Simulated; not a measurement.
## All-electron card of Hf2Au

```
CELL_PARAMETERS angstrom
-1.61545 1.61545 5.80285
1.61545 -1.61545 5.80285
1.61545 1.61545 -5.80285
ATOMIC_POSITIONS crystal
Hf 0.34000 0.34000 0.00000
Hf 0.66000 0.66000 0.00000
Au 0.00000 0.00000 0.00000
```

Atom numbers follow the list: Hf1, Hf2, Au3.

The cell is COD entry 1510176, as deposited and not checked against the literature; nothing was relaxed.

Spin polarisation is left out, and whether a magnetic state lies lower isn't shown here.

Spin–orbit coupling is left out, though it moves levels of the heavy atoms by tenths of an eV or more.

All numbers below come from DFT, PBE, all-electron LAPW, scalar-relativistic.

The runs use a Γ-centred 14×14×14 k mesh, Fermi–Dirac smearing of 0.05 eV, basis error target 0.5 meV/atom, no spin polarisation.

| Quantity | Value |
| --- | --- |
| Pressure at this cell | 3.22 GPa |
| Largest force | 0.490 eV/Å on Hf1 |
| Band gap | none: with an odd electron count and no spin polarisation the bands can't all be full, a metal in this set-up (spin order or a larger cell could open a gap) |
| Volume per atom | 136.3 bohr³ |

Q: Density of states at the Fermi level (0.2 eV bin): what does the calculation give?

A: 1.17 states/eV per cell.

Q: Predict this quantity. Löwdin charges (with 0.39 e of the cell spilling out of the atomic basis, so their sizes and signs hang on that basis).

A: Hf1 -0.01, Au3 0.41 e.

Run time: the run behind this (3 atoms in its input) took 7.5 min of wall time on one thread of Arm Neoverse V2, with a peak memory of 2.2 GiB. Launch command: `dft run input.yaml --threads 1 --pin off --max-ram 4096MiB --backend cpu --events-out ev --progress --plain --runs-dir out`. The host was shared with other jobs. The program was a development build.
